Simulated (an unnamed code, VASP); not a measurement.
**CuO (Tenorite): VASP beside the unnamed code**

run.py

```python
from ase.calculators.vasp import Vasp
from ase.dft.bandgap import bandgap
from ase.io import read

atoms = read('CuO.xyz')
calc = Vasp(
    directory='calc',
    xc='rpbe',
    pp='PBE',
    setups='minimal',
    prec='Accurate',
    encut=500,
    ediff=1e-06,
    ismear=0,
    sigma=0.1,
    lreal=False,
    lasph=True,
    nelm=80,
    algo='Fast',
    isif=2,
    lwave=False,
    lcharg=False,
    kpts=[10, 10, 5],
    gamma=True,
)
atoms.calc = calc

print('energy (eV):', atoms.get_potential_energy())
print('free energy (eV):', atoms.get_potential_energy(force_consistent=True))
print('forces (eV/A):')
print(atoms.get_forces())
print('stress (eV/A^3, Voigt):', atoms.get_stress())
print('Fermi level (eV):', calc.get_fermi_level())
gap, top, bottom = bandgap(calc)
print('band gap (eV):', gap, 'from (spin, k, band)', top, 'to', bottom)
```

The input CuO.xyz:

```xyz
4
Lattice="2.3418500000 -1.7113000000 0.0000000000 2.3418500000 1.7113000000 0.0000000000 -0.8500274268 0.0000000000 5.0578693947" Properties=species:S:1:pos:R:3 pbc="T T T"
Cu     0.7459112866     -0.8556500000      2.5289346974
Cu     1.1709250000      0.8556500000      0.0000000000
O      1.7043294299      0.2792841600      3.7934020460
O      2.1293431433     -0.2792841600      1.2644673487
```

Contents of input.yaml:

```yaml
crystal:
  lattice:
    - [2.34185, -1.7113, 0.0]
    - [2.34185, 1.7113, 0.0]
    - [-0.8500274268, 0.0, 5.0578693947]
  atoms:
    - { symbol: Cu, position: [0.5, 0.0, 0.5] }
    - { symbol: Cu, position: [0.0, 0.5, 0.0] }
    - { symbol: O, position: [0.4184, 0.5816, 0.75] }
    - { symbol: O, position: [0.5816, 0.4184, 0.25] }
hamiltonian:
  xc: rpbe
  pseudopotentials: { kind: paw }
kpoints:
  mp_grid: { grid: [10, 10, 5] }
scf:
  occupations: { method: gaussian, width: 0.1 }
output:
  forces: true
  stress: true
  eigenvalues: true
```

Alike in both runs: task single point; functional RPBE; k mesh 10 × 10 × 5; occupations gaussian, width 0.1 eV; no spin polarisation.

|  | VASP | unnamed code |
| --- | --- | --- |
| version | VASP 6.6.1 | unnamed code |
| potentials or method | VASP PAW PBE potentials, release 64 (Cu, O) | unnamed-code PAW |
| plane-wave cutoff (eV) | 500 | 420 |
| valence electrons in the cell | 34 | 50 |

The unnamed code gave:

- gap on the k mesh at the Fermi level (eV): none
- pressure (GPa): 11.3
- largest component of the traceless stress (GPa): 1.63
- rms of the force components (eV/Å): 0.078

What did VASP give for the same quantities?

gap on the k mesh at the Fermi level (eV): none; pressure (GPa): 11.9; largest component of the traceless stress (GPa): 1.71; rms of the force components (eV/Å): 0.060.

Atom by atom the forces differ by 0.018 eV/Å (rms over components). A gap of «none» marks a metal or a gap that the smearing closes. The two sets of potentials don't hold the same shells in valence.

Caveats: the run has no spin polarisation; semilocal functionals often make such compounds metallic where correlation or magnetic order opens a gap, which also shifts bond lengths; the PAW data sets were made with another functional, which shifts forces and pressure a little (VASP); the pressure holds a Pulay correction of +0.7 GPa for the finite cutoff (unnamed code); the PAW data sets come from PBE, with cores solved anew for the run's functional, which leaves a small shift of forces and pressure (unnamed code). With open d or f shells a metallic result of RPBE can be an artefact of self-interaction; +U or a hybrid may open a gap.

Run times:

- unnamed code: 8.8 s of wall time on 2 threads of an Intel Xeon at 2.5 GHz (Skylake/Cascade Lake), started by `dft run input.yaml --threads 2 --pin off --max-ram 5632MiB --backend cpu --events-out ev --progress --plain --runs-dir out`.

Each time is that of a single run on a shared host, so it is rough. A time includes anything else that the run computed. The unnamed code was a development build.
